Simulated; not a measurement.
The system is VSe2.

```
CELL_PARAMETERS angstrom
3.35500 0.00000 0.00000
-1.67750 2.90552 0.00000
0.00000 0.00000 6.13400
ATOMIC_POSITIONS crystal
Se 0.66667 0.33333 0.75000
Se 0.33333 0.66667 0.25000
V 0.00000 0.00000 0.00000
```

| Item | Value |
| --- | --- |
| Program | unnamed code |
| Task | relaxation of cell and atoms |
| Functional | PBE |
| Dispersion | D4 |
| Potentials or basis | built-in PAW |
| Cutoff | 420 eV (not typed: the program's choice for these potentials) |
| k mesh | 9 × 9 × 5 |
| Occupations | fermi-dirac, width 0.05 eV |
| Spin | collinear spin, ferromagnetic start |
| Starting moments | [0.0, 0.0, 2.0] μB |

At the start: volume 19.93 Å³/atom.

Problem. Where does the relaxation end?

Solution. It ends after 5 steps and the volume is 19.24 Å³/atom (-3.5 %); space group P-3m1 (No. 164, to 0.05 Å); moment 0.59 μB per cell.

The path:
```tsv
step	energy change (eV)	largest force (eV/Å)	volume (Å³)
1	0.0000	0.3579	59.79
2	-0.0204	0.0124	57.98
3	-0.0206	0.0081	57.76
4	-0.0206	0.0004	57.73
5	-0.0202	0.0003	57.73
```

Final structure:
```xyz
3
Lattice="3.3130 0.0000 0.0000 -1.6565 2.8691 0.0000 0.0000 0.0000 6.0735" Properties=species:S:1:pos:R:3 pbc="T T T"
Se    1.6565    0.9564    4.5023
Se    0.0000    1.9127    1.5712
V     0.0000    0.0000    0.0000
```

Caveat: the plane-wave basis is chosen anew once the cell has moved, so the energies of steps on either side of that aren't comparable.

The PBE+D4 cell relaxation behind this (3 atoms in its input) took 32 s of wall time on 2 threads of Intel Xeon 6975P-C (Granite Rapids), with a peak memory of 0.53 GiB. Launch command: `dft run input.yaml --threads 2 --pin off --max-ram 5120MiB --backend cpu --events-out ev --progress --plain --runs-dir out`. The host was shared, so the time is rough. The program was a development build.
